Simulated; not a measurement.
The system is NiI2.

```
CELL_PARAMETERS angstrom
1.94600 1.12352 6.54467
-1.94600 1.12352 6.54467
0.00000 -2.24705 6.54467
ATOMIC_POSITIONS crystal
I 0.75000 0.75000 0.75000
I 0.25000 0.25000 0.25000
Ni 0.00000 0.00000 0.00000
```

Base run:

```yaml
Program: an electronic-structure code
Functional: PBEsol
Potentials_or_basis: all-electron LAPW, scalar-relativistic
Cutoff: 224 eV (chosen from the basis error)
Basis_error_allowed: 0.002 eV/atom
k_mesh: 8 × 8 × 8
Occupations: fermi-dirac, width 0.05 eV
Spin: collinear spin, ferromagnetic start
Starting_moments: "[0.0, 0.0, 1.0] μB"
```

Its results: band gap on the k mesh none (metal or under the smearing width); pressure -3.4 GPa; net moment 1.92 μB per cell; site moments I +0.26; Ni +1.24 μB; largest force 1.023 eV/Å.

**Question.** The run is repeated on the same cell with these changes: functional from PBEsol to r2SCAN. What comes out?

**Answer.** Band gap on the k mesh 0.81 eV, indirect (least direct gap 1.23 eV); pressure 0.2 GPa; net moment 2.00 μB per cell; site moments I +0.22; Ni +1.44 μB; largest force 0.759 eV/Å.

r2SCAN gives the wider gap, since meta-GGAs in the generalised Kohn-Sham scheme recover part of the derivative discontinuity.

Caveats: spin-orbit coupling is left out, which moves the levels of the heavy elements; semilocal functionals often make such compounds metallic where correlation or magnetic order opens a gap, which also shifts bond lengths (some runs); forces of over 1 eV/Å show positions far from the minimum, so gaps and moduli don't describe the material at rest (some runs).

A k mesh can miss the band edges.

Wall time of the runs with 3 atoms in the input: PBEsol band structure, 34 s; r2SCAN band structure, 45 s. They ran on 4 threads of Arm Neoverse V1. Launch command: `dft run input.yaml --threads 4 --pin off --max-ram 12288MiB --backend cpu --events-out ev --progress --plain --runs-dir out`. Each time covers all that its run computed. The hosts were shared, so the times are rough. The program was a development build.
